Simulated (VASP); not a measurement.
# InP (P6_3mc) in VASP: phonons with r2SCAN+D4

Aim: the phonons of InP with r2SCAN+D4.

All numbers are computed with VASP 6.6.1; they aren't measurements. Logs are shortened: lines on timing, memory, paths and dates and some standing lists are left out, and cuts for length are marked.

### 1 The structure

The structure is hexagonal, space group P6_3mc (No. 186). The conventional cell has a = 4.168 Å, b = 4.168 Å, c = 6.840 Å, α = 90.00°, β = 90.00°, γ = 120.00°. In (site symmetry 3m) is surrounded by 4 P at 2.55 to 2.56 Å. Around P (site symmetry 3m) lie 4 In at 2.55 to 2.56 Å.

Measurements of this composition are mostly on another form, of space group No. 216.

### 2 Phonons, r2SCAN+D4

INCAR reads:

```
  PREC = Accurate
  ENCUT = 520
  EDIFF = 1E-8
  ISMEAR = 0
  SIGMA = 0.01
  LREAL = F
  LASPH = T
  NELM = 100
  ALGO = Normal
  ISIF = 2
  LWAVE = F
  LCHARG = F
  METAGGA = R2SCAN
  LMIXTAU = T
  IVDW = 13
  VDW_S6 = 1.0
  VDW_S8 = 0.6018749
  VDW_A1 = 0.51559235
  VDW_A2 = 5.77342911
  NBANDS = 26
  IBRION = 6
  NFREE = 2
  POTIM = 0.015
  NSW = 1
```

KPOINTS reads:

```
regular mesh
0
Gamma
  5 5 3
```

POSCAR reads:

```
InP
1.0
    4.1681106500      0.0000000000      0.0000000000
   -2.0840553300      3.6096897100      0.0000000000
    0.0000000000      0.0000000000      6.8399900700
In P
2 2
Direct
    0.6666666700      0.3333333300      0.5001962500
    0.3333333300      0.6666666700      0.0001962500
    0.6666666700      0.3333333300      0.8748047500
    0.3333333300      0.6666666700      0.3748047500
```

Potentials or basis: VASP PAW PBE potentials, release 64 (In_d, P).

Run with:

```console
$ cat potpaw_PBE.64/In_d/POTCAR potpaw_PBE.64/P/POTCAR > POTCAR
$ mpirun -np 1 vasp_std > vasp.out
```

OUTCAR:

```text
PREC = Accurate
   ENCUT = 520
   EDIFF = 1E-8
   ISMEAR = 0
   LREAL = F
   LASPH = T
   NELM = 100
   ISIF = 2
   METAGGA = R2SCAN
   IVDW = 13
   IBRION = 6
   NFREE = 2
   POTIM = 0.015
   NSW = 1

 ion  position               nearest neighbor table
   1  0.667  0.333  0.500-   4 2.55   4 2.55   4 2.55   3 2.56
   2  0.333  0.667  0.000-   3 2.55   3 2.55   3 2.55   4 2.56
   3  0.667  0.333  0.875-   2 2.55   2 2.55   2 2.55   1 2.56
   4  0.333  0.667  0.375-   1 2.55   1 2.55   1 2.55   2 2.56

  LATTYP: Found a hexagonal cell.
 ALAT       =     4.1681106500
 C/A-ratio  =     1.6410289084

  Lattice vectors:

 A1 = (   4.1681106500,   0.0000000000,   0.0000000000)
 A2 = (  -2.0840553300,   3.6096897100,   0.0000000000)
 A3 = (   0.0000000000,   0.0000000000,   6.8399900700)

Analysis of symmetry for initial positions (statically):
=====================================================================
 Subroutine PRICEL returns:
 Original cell was already a primitive cell.

 Routine SETGRP: Setting up the symmetry group for a
 hexagonal supercell.

 Subroutine GETGRP returns: Found 12 space group operations
 (whereof  6 operations were pure point group operations)
 out of a pool of 24 trial point group operations.

The static configuration has the point symmetry C_3v.
 The point group associated with its full space group is C_6v.

Analysis of symmetry for dynamics (positions and initial velocities):
=====================================================================
 Subroutine PRICEL returns:
 Original cell was already a primitive cell.

 Routine SETGRP: Setting up the symmetry group for a
 hexagonal supercell.

 Subroutine GETGRP returns: Found 12 space group operations
 (whereof  6 operations were pure point group operations)
 out of a pool of 24 trial point group operations.

The dynamic configuration has the point symmetry C_3v.
 The point group associated with its full space group is C_6v.

 Subroutine INISYM returns: Found 12 space group operations
 (whereof  6 operations are pure point group operations),
 and found     1 'primitive' translations

----------------------------------------------------------------------------------------

                                     Primitive cell

  volume of cell :     102.9117

  direct lattice vectors                    reciprocal lattice vectors
[... 114 lines left out ...]
   NGX = 15   NGY = 15   NGZ = 25

--------------------------------------- Ionic step        1  -------------------------------------------

 number of electron      36.0000001 magnetization

 Free energy of the ion-electron system (eV)
  ---------------------------------------------------
  ext. energy  EPLUGINS =         0.00000000
  ---------------------------------------------------
  free energy    TOTEN  =       -64.54205932 eV

  energy without entropy =      -64.54205932  energy(sigma->0) =      -64.54205932

------------------------ aborting loop because EDIFF is reached ----------------------------------------

  DFT-D4 for vdW energy calculation

  Edisp (eV):   -0.46689
[... 327 lines left out ...]
--------------------------------------- Ionic step        9  -------------------------------------------

 number of electron      36.0000001 magnetization

 Free energy of the ion-electron system (eV)
  ---------------------------------------------------
  ext. energy  EPLUGINS =         0.00000000
  ---------------------------------------------------
  free energy    TOTEN  =       -64.54102079 eV

  energy without entropy =      -64.54102079  energy(sigma->0) =      -64.54102079

 E-fermi :   4.8780     XC(G=0):  -9.7691

 val. band max:        4.8341447549   @ k =   0.0000   0.0000   0.0000
 cond. band min:       5.9325570496   @ k =   0.0000   0.0000   0.0000
 fundamental gap:      1.0984122948
 Fermi energy:         4.8780323490

 k-point     1 :       0.0000    0.0000    0.0000
  band No.  band energies     occupation
      1      -9.9709      2.00000
      2      -9.8453      2.00000
      3      -9.8360      2.00000
      4      -9.8360      2.00000
      5      -9.8098      2.00000
      6      -9.8098      2.00000
[... 372 lines left out ...]
  FREE ENERGIE OF THE ION-ELECTRON SYSTEM (eV)
  ---------------------------------------------------
  free  energy   TOTEN  =       -65.0079020153 eV

  energy  without entropy=      -65.0079020153  energy(sigma->0) =      -65.00790202

 INTERNAL STRAIN TENSORS FROM DISPLACED ATOMS
 ============================================

 INTERNAL STRAIN TENSOR FOR ION    1 for displacements in x,y,z  (eV/Angst):
          X           Y           Z          XY          YZ          ZX
  --------------------------------------------------------------------------------
  x    -0.00000     0.00000    -0.00000     6.19914     0.00000    -4.86019
  y     6.19914    -6.19914     0.00000     0.00000    -4.86019     0.00000
  z    -4.55246    -4.55246     8.40473     0.00000    -0.00000     0.00000

 INTERNAL STRAIN TENSOR FOR ION    4 for displacements in x,y,z  (eV/Angst):
          X           Y           Z          XY          YZ          ZX
  --------------------------------------------------------------------------------
  x     0.00000    -0.00000     0.00000    -7.54787    -0.00000     4.85364
  y    -7.54787     7.54787     0.00000    -0.00000     4.85363    -0.00000
  z     4.55806     4.55806    -8.37548    -0.00000     0.00000     0.00000

 Eigenvectors and eigenvalues of the dynamical matrix
 ----------------------------------------------------

   1 f  =    9.934530 THz    62.420495 2PiTHz  331.380262 cm-1    41.085898 meV
             X         Y         Z           dx          dy          dz
      2.084055  1.203230  3.421337     0.000000    0.000000    0.084222
     -0.000000  2.406460  0.001342     0.000000    0.000000   -0.084222
      2.084055  1.203230  5.983656    -0.000000   -0.000000   -0.702073
     -0.000000  2.406460  2.563661    -0.000000   -0.000000    0.702073
[... 71 lines left out ...]
  12 f/i=    0.002001 THz     0.012574 2PiTHz    0.066752 cm-1     0.008276 meV
             X         Y         Z           dx          dy          dz
      2.084055  1.203230  3.421337    -0.000000   -0.000000   -0.627441
     -0.000000  2.406460  0.001342    -0.000000   -0.000000   -0.627441
      2.084055  1.203230  5.983656    -0.000000   -0.000000   -0.326065
     -0.000000  2.406460  2.563661    -0.000000   -0.000000   -0.326065

 ELASTIC MODULI CONTR FROM IONIC RELAXATION (kBar)
 Direction    XX          YY          ZZ          XY          YZ          ZX
 --------------------------------------------------------------------------------
 XX        -297.4842    129.8849    154.3465      0.0000     -0.0000     -0.0000
 YY         129.8849   -297.4842    154.3465      0.0000      0.0000      0.0000
 ZZ         154.3465    154.3465   -284.2832     -0.0000     -0.0000     -0.0000
 XY           0.0000      0.0000     -0.0000   -213.6845      0.0000     -0.0000
 YZ           0.0000     -0.0000     -0.0000      0.0000    -91.9574      0.0000
 ZX           0.0000     -0.0000     -0.0000      0.0000      0.0000    -91.9577
 --------------------------------------------------------------------------------
```

OSZICAR:

```text
N       E                     dE             d eps       ncg     rms          rms(c)
DAV:   1     0.257700490968E+03    0.25770E+03   -0.17248E+04   520   0.162E+03
DAV:   2    -0.398055404688E+02   -0.29751E+03   -0.28829E+03   520   0.393E+02
DAV:   3    -0.704761691179E+02   -0.30671E+02   -0.30329E+02   648   0.141E+02
[... 176 lines left out ...]
DAV:   7    -0.645410195479E+02   -0.27194E-04   -0.16441E-05   636   0.255E-02    0.503E-03
DAV:   8    -0.645410200773E+02   -0.52933E-06   -0.17310E-06   826   0.102E-02    0.498E-03
DAV:   9    -0.645410207712E+02   -0.69397E-06   -0.46388E-07   716   0.504E-03    0.345E-03
DAV:  10    -0.645410207897E+02   -0.18495E-07   -0.96805E-08   824   0.235E-03    0.421E-03
DAV:  11    -0.645410207937E+02   -0.39454E-08   -0.35689E-09   360   0.567E-04
   9 F= -.65007902E+02 E0= -.65007902E+02  d E =-.648850E-12
```

Wall time 24 min (1 thread of AMD EPYC 9R45 (Zen 5), shared host); peak memory 0.33 GiB.

Results:

| Property | Result |
| --- | --- |
| Highest phonon frequency at Γ, LO-TO splitting left out | 331 cm⁻¹ |
| Dispersion energy per atom | -0.117 eV |

Phonon frequencies in cm⁻¹ (negative: imaginary):
```tsv
q point	frequencies
(0.000, 0.000, 0.000)	0 0 0 54 54 164 293 297 297 298 298 331
```
